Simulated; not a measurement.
ScAl:

```
Sc Al
1.0
     3.37035    0.00000    0.00000
     0.00000    3.37035    0.00000
     0.00000    0.00000    3.37035
Sc Al
1 1
Direct
  0.50000 0.50000 0.50000
  0.00000 0.00000 0.00000
```

The cell comes from a database or a generator and needn't be the stable form of this composition.

Base run:

* Program: an electronic-structure code
* Functional: PBE
* Potentials or basis: all-electron LAPW, scalar-relativistic
* Cutoff: 174 eV (chosen from the basis error)
* Basis error allowed: 0.001 eV/atom
* k mesh: 8 × 8 × 8
* Occupations: gaussian, width 0.02 eV
* Spin: no spin polarisation

Its results: band gap on the k mesh none (metal or under the smearing width); pressure 0.5 GPa.

**Question.** The run is repeated on the same cell with these changes: functional from PBE to PBEsol. What comes out?

**Answer.** Band gap on the k mesh none (metal or under the smearing width); pressure -1.9 GPa.

PBEsol binds more tightly than PBE, so the same cell stands under less pressure.

Wall time of the runs with 2 atoms in the input: PBEsol single point, 3.4 s; PBE single point, 3.5 s. They ran on one thread of Arm Neoverse V2. This isn't a like-for-like benchmark. The hosts were shared, so the times are rough. The program was a development build.
